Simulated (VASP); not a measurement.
Input of a VASP 6.6.1 run:

File INCAR:

```
PREC = Accurate ; ENCUT = 300
EDIFF = 1E-6 ; ISMEAR = 1
SIGMA = 0.1 ; LREAL = F
LASPH = T ; NELM = 80
ALGO = Normal ; ISIF = 3
LWAVE = F ; LCHARG = F
GGA = PE ; IBRION = 2
NSW = 90 ; EDIFFG = -0.01
```

Contents of KPOINTS:

```
Automatic mesh
0
Gamma
  5 5 5
```

POSCAR

```
LaBi
1.0
    0.0000000000      3.2825000000      3.2825000000
    3.2825000000      0.0000000000      3.2825000000
    3.2825000000      3.2825000000      0.0000000000
La Bi
1 1
Direct
    0.0000000000      0.0000000000      0.0000000000
    0.5000000000      0.5000000000      0.5000000000
```

Potentials or basis: VASP PAW PBE potentials, release 64 (La, Bi).

Launch:

```sh
$ cat potpaw_PBE.64/La/POTCAR potpaw_PBE.64/Bi/POTCAR > POTCAR
$ mpirun -np 1 vasp_std > vasp.out
```

Task: Predict the relaxed cell.

Result: a = 4.710 Å, b = 4.710 Å, c = 4.710 Å, α = 60.00°, β = 60.00°, γ = 60.00°.

Task: Predict the relaxed volume.

Result: 36.95 Å³/atom.

Task: Predict the space group after relaxing (to 0.05 Å).

Result: Fm-3m (No. 225).

Final structure:
```
La Bi
1.0
     0.00000    3.33067    3.33067
     3.33067    0.00000    3.33067
     3.33067    3.33067    0.00000
La Bi
1 1
Direct
  0.00000 0.00000 0.00000
  0.50000 0.50000 0.50000
```

 PBE usually gives volumes a little too large and moduli too small.

The PBE cell relaxation behind this (2 atoms in its input) took 20 s of wall time on one MPI rank of AMD EPYC 7R13 (Zen 3). The host was shared with other jobs, which can slow a run.
